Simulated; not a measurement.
SnS2:

```xyz
6
Lattice="3.6758 0.0000 0.0000 -1.8379 3.1834 0.0000 0.0000 0.0000 12.3389" Properties=species:S:1:pos:R:3 pbc="T T T"
Sn    1.8379    1.0611    1.5425
Sn    0.0000    2.1223    7.7120
S     0.0000    0.0000    6.2508
S     0.0000    0.0000    0.0813
S     0.0000    2.1223    3.0034
S     1.8379    1.0611    9.1728
```

Measurements of this composition are mostly on another form, of space group No. 164.

Base run:

- Program: an electronic-structure code
- Functional: RPBE
- Potentials or basis: built-in PAW
- Cutoff: 420 eV (not typed: the program's choice for these potentials)
- k mesh: 8 × 8 × 3
- Occupations: gaussian, width 0.05 eV
- Spin: no spin polarisation

Its results: band gap on the k mesh 1.52 eV, indirect (least direct gap 1.73 eV); pressure 4.0 GPa; largest force 0.291 eV/Å.

Q: The run is repeated on the same cell with these changes: functional from RPBE to PBE. What comes out?

A: Band gap on the k mesh 1.41 eV, indirect (least direct gap 1.64 eV); pressure 2.2 GPa; largest force 0.232 eV/Å.

PBE binds more tightly than RPBE, so the same cell stands under less pressure.

Caveats: odd divisions of the mesh miss points on the zone boundary, where band edges often lie, so the gap on the mesh can be too wide; spin-orbit coupling is left out, which moves the levels of the heavy elements; this functional lacks dispersion, which binds the layers, so the pressure and a relaxed spacing across them are unreliable; the PAW data sets come from PBE, with cores solved anew for the run's functional, which leaves a small shift of forces and pressure (some runs).

A k mesh can miss the band edges.

Wall times with 6 atoms in the input: PBE single point, 3.7 s; RPBE single point, 4 s. They ran on 2 threads of Arm Neoverse V2. Launch command: `dft run input.yaml --threads 2 --pin off --max-ram 5632MiB --backend cpu --events-out ev --progress --plain --runs-dir out`. The times give a sense of scale, and aren't a controlled comparison. The hosts were shared with other jobs. The program was a development build.
